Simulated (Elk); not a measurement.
**InPd: equation of state with PBEsol**

InPd:

```
In Pd
1.0
     3.27188    0.00000    0.00000
     0.00000    3.27188    0.00000
     0.00000    0.00000    3.27188
In Pd
1 1
Direct
  0.00000 0.00000 0.00000
  0.50000 0.50000 0.50000
```

The cell comes from a database or a generator and needn't be the stable form of this composition.

```yaml
Program: Elk 11.2.3 (patched build)
Task: equation of state
Functional: PBEsol
Potentials_or_basis: APW+lo converged
rgkmax: 10
k_mesh: 8 × 8 × 8
Occupations: fermi-dirac, width 0.05 eV
Spin: no spin polarisation
```

The equilibrium volume is 17.11 Å³/atom. The bulk modulus is 139 GPa and the pressure derivative of the bulk modulus is 5.6.

Energy against volume, from the lowest point:
```
volume (Å³/atom)  energy (meV/atom)
          16.462              11.50
          16.813               2.26
          17.163               0.00
          17.513               3.82
          17.863              12.89
          18.214              26.75
          18.564              44.51
```

All runs of the series together: 3.5 min on 2 threads of Arm Neoverse V2, on a shared host.
